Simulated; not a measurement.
SrCo2P2:

```
Sr Co P
1.0
    -1.89700    1.89700    5.80500
     1.89700   -1.89700    5.80500
     1.89700    1.89700   -5.80500
Sr Co P
1 2 2
Direct
  0.00000 0.00000 0.00000
  0.25000 0.75000 0.50000
  0.75000 0.25000 0.50000
  0.64750 0.64750 0.00000
  0.35250 0.35250 0.00000
```

```yaml
Program: an electronic-structure code
Task: relaxation of cell and atoms
Functional: PBEsol
Dispersion: D3(BJ)
Potentials_or_basis: built-in PAW
Cutoff: "420 eV (not typed: the program's choice for these potentials)"
k_mesh: 10 × 10 × 10
Occupations: fermi-dirac, width 0.05 eV
Spin: collinear spin, ferromagnetic start
Starting_moments: "[0.0, 2.0, 2.0, 0.0, 0.0] μB"
```

At the start: volume 16.71 Å³/atom.

Problem. How do energy, volume and symmetry change on relaxing?

Solution. It ends after 7 steps and the volume is 15.16 Å³/atom (-9.3 %); space group I4/mmm (No. 139, to 0.05 Å); moment 0.40 μB per cell.

The path:
```tsv
step	energy change (eV)	largest force (eV/Å)	volume (Å³)
1	0.0000	0.8381	83.56
2	-0.2291	0.7088	76.03
3	-0.2687	0.0443	75.68
4	-0.2690	0.0157	75.85
5	-0.2693	0.0000	75.85
6	-0.2693	0.0003	75.81
7	-0.2672	0.0008	75.81
```

Final structure:
```cif
data_structure
_symmetry_space_group_name_H-M 'P 1'
_symmetry_Int_Tables_number 1
_cell_length_a 6.1862
_cell_length_b 6.1862
_cell_length_c 6.1862
_cell_angle_alpha 145.444
_cell_angle_beta 145.444
_cell_angle_gamma 49.673
_cell_volume 75.81
loop_
_atom_site_label
_atom_site_type_symbol
_atom_site_fract_x
_atom_site_fract_y
_atom_site_fract_z
_atom_site_occupancy
Sr1 Sr 0.00000 0.00000 0.00000 1
Co1 Co 0.25000 0.75000 0.50000 1
Co2 Co 0.75000 0.25000 0.50000 1
P1 P 0.64632 0.64632 0.00000 1
P2 P 0.35368 0.35368 0.00000 1
```

Caveat: the plane-wave basis is chosen anew once the cell has moved, so the energies of steps on either side of that aren't comparable; the PAW data sets come from PBE, with cores solved anew for the run's functional, which leaves a small shift of forces and pressure.

The PBEsol+D3(BJ) cell relaxation behind this (5 atoms in its input) took 38 s (wall time) on 2 threads of AMD EPYC 9R45 (Zen 5), with a peak memory of 0.76 GiB. Command: `dft run input.yaml --threads 2 --pin off --max-ram 5632MiB --backend cpu --events-out ev --progress --plain --runs-dir out`. The host was shared, so the time is rough. The program was a development build.
